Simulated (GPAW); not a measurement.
Sn:

```
CELL_PARAMETERS angstrom
-2.94014 2.94014 1.59930
2.94014 -2.94014 1.59930
2.94014 2.94014 -1.59930
ATOMIC_POSITIONS crystal
Sn 0.00000 0.00000 0.00000
Sn 0.75000 0.25000 0.50000
```

| Property | Result |
| --- | --- |
| Program | GPAW 26.7.0 |
| Task | relaxation of cell and atoms |
| Functional | PBEsol |
| Potentials or basis | PAW data sets generated in the run's folder for this functional |
| Cutoff | 600 eV |
| Basis | pw |
| k mesh | 7 × 7 × 7 |
| Occupations | fermi-dirac, width 0.05 eV |
| Spin | no spin polarisation |

At the start: pressure -1.9 GPa; volume 27.65 Å³/atom.

How do energy, volume and symmetry change on relaxing?

Over 7 steps the energy falls by 6.3 meV/atom and the volume is 26.70 Å³/atom (-3.4 %); space group I4_1/amd (No. 141, to 0.05 Å).

Step by step:
```csv
step,energy change (eV),largest force (eV/Å),pressure (GPa),volume (Å³)
1,0.0000,0.0000,-1.87,55.30
2,-0.0041,0.0000,-1.54,54.92
3,-0.0122,0.0000,0.12,53.23
4,-0.0123,0.0000,0.03,53.31
5,-0.0123,0.0000,-0.04,53.37
6,-0.0125,0.0000,-0.09,53.43
7,-0.0126,0.0000,-0.07,53.41
```

Final structure:
```xyz
2
Lattice="-2.8951 2.8951 1.5931 2.8951 -2.8951 1.5931 2.8951 2.8951 -1.5931" Properties=species:S:1:pos:R:3 pbc="T T T"
Sn    0.0000    0.0000    0.0000
Sn    0.0000    2.8951    0.7965
```

Caveat: the real-space grid changes only in steps as the cell moves.

Time and hardware: the PBEsol cell relaxation behind this (2 atoms in its input) took 5.4 min of wall time on one thread of AMD EPYC 7571. The host was shared with other jobs.
